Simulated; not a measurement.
## A series in volume per atom on NbIr

Results calculated with an electronic-structure code, not measured. Periodic Kohn-Sham DFT of a crystal at fixed atoms; pressure and stress are positive in compression; the energy is the free energy less that of spherical unpolarised free atoms; site moments are those in the method's own spheres, positive along +z.

Cell of the first row (space group P4/mmm, No. 123):
```
NbIr
1.0
      2.8200     0.0000     0.0000
      0.0000     2.8200     0.0000
      0.0000     0.0000     3.7957
Nb Ir
1 1
Direct
  0.50000 0.50000 0.50000
  0.00000 0.00000 0.00000
```

Settings of every row: method all-electron LAPW; functional PBEsol; relativity scalar; k mesh 14x14x11; filling fermi-dirac; smearing width 0.05 eV; basis error target 0.25 meV/atom; nucleus gaussian.

Atom start moment: 0 on all atoms.

Limits: no spin-orbit coupling on heavy atoms; the cell comes from a prototype or a list of computed structures and needn't be the stable phase.

| row | volume per atom (Å³) | pressure (GPa) | energy less free atoms (eV/atom) |
| --- | --- | --- | --- |
| 1 | 15.092 | 9.293 | -11.0666 |
| 2 | 15.726 | -2.843 | -11.0785 |
| 3 | 16.047 | ? | ? |
| 4 | 16.368 | -12.668 | -11.0467 |
| 5 | 17.01 | -20.498 | -10.9796 |

Question: what pressure and energy less free atoms should row 3 give?

Worked fit of pressure. Take u = (V_r/V)^(2/3) − 1 with V_r = 16.047 Å³ an atom, which is twice the finite (Eulerian) strain; such expansions in the strain, on which the Birch-Murnaghan equation of state is built, carry the rest volume and the bulk modulus. The shown rows have u = 0.04175, 0.01356, -0.01312, -0.03811. Least squares give pressure = −8.0332 + 368.904 × u + 1101.4 × u² GPa; a straight line predicts inner rows, each left out in turn, worse (root mean square 1.1 against 0.034 GPa). The rows lie off it by 0.005, -0.015, 0.016, -0.006 (root mean square 0.012 GPa). The pressure vanishes at u = 0.0205, or V = 15.57 Å³ an atom, and there the bulk modulus at fixed shape and fractions is B = −V dP/dV = (2/3)(1 + u) dP/du = 282 GPa. Letting shape and atoms relax would as a rule lower it, by much in layered, chain or molecular crystals. The withheld row has u = 0, so the fit gives −8.0332 + 368.904 × (0) + 1101.4 × (0)² = -8.033 GPa.

The calculation gave -8.032 GPa. The fit lies 0.001 GPa (0.0034 % of the column's range) below it, one unit of the last digit.

Worked fit of energy less free atoms. Take u = (V_r/V)^(2/3) − 1 with V_r = 16.047 Å³ an atom, which is twice the finite (Eulerian) strain; such expansions in the strain, on which the Birch-Murnaghan equation of state is built, carry the rest volume and the bulk modulus. The shown rows have u = 0.04175, 0.01356, -0.01312, -0.03811. Least squares give energy less free atoms = −11.06753 − 1.1965 × u + 29.176 × u² eV/atom; a straight line predicts inner rows, each left out in turn, worse (root mean square 0.03 against 0.00024 eV/atom). The rows lie off it by 0.0000, -0.0001, 0.0001, 0.0000. Its lowest point lies at u = 0.0205, or V = 15.57 Å³ an atom, and the curvature there gives the bulk modulus at fixed shape and fractions, B = (4/9)(1 + u)² E″(u)/V = 278 GPa. Letting shape and atoms relax would as a rule lower it, by much in layered, chain or molecular crystals. The withheld row has u = 0, so the fit gives −11.06753 − 1.1965 × (0) + 29.176 × (0)² = -11.0675 eV/atom.

The calculation gave -11.0675 eV/atom. The fit meets it to the printed digit.

Timing: 5 timed runs behind this (inputs of 2 atoms) needed 2.1 to 2.6 min of wall time each (median 2.1 min), on one thread of Arm Neoverse V1. Launch command: `dft run input.yaml --threads 1 --pin off --max-ram 2048MiB --backend cpu --events-out ev --progress --plain --runs-dir out`. The hosts were shared, and the program was a development build.
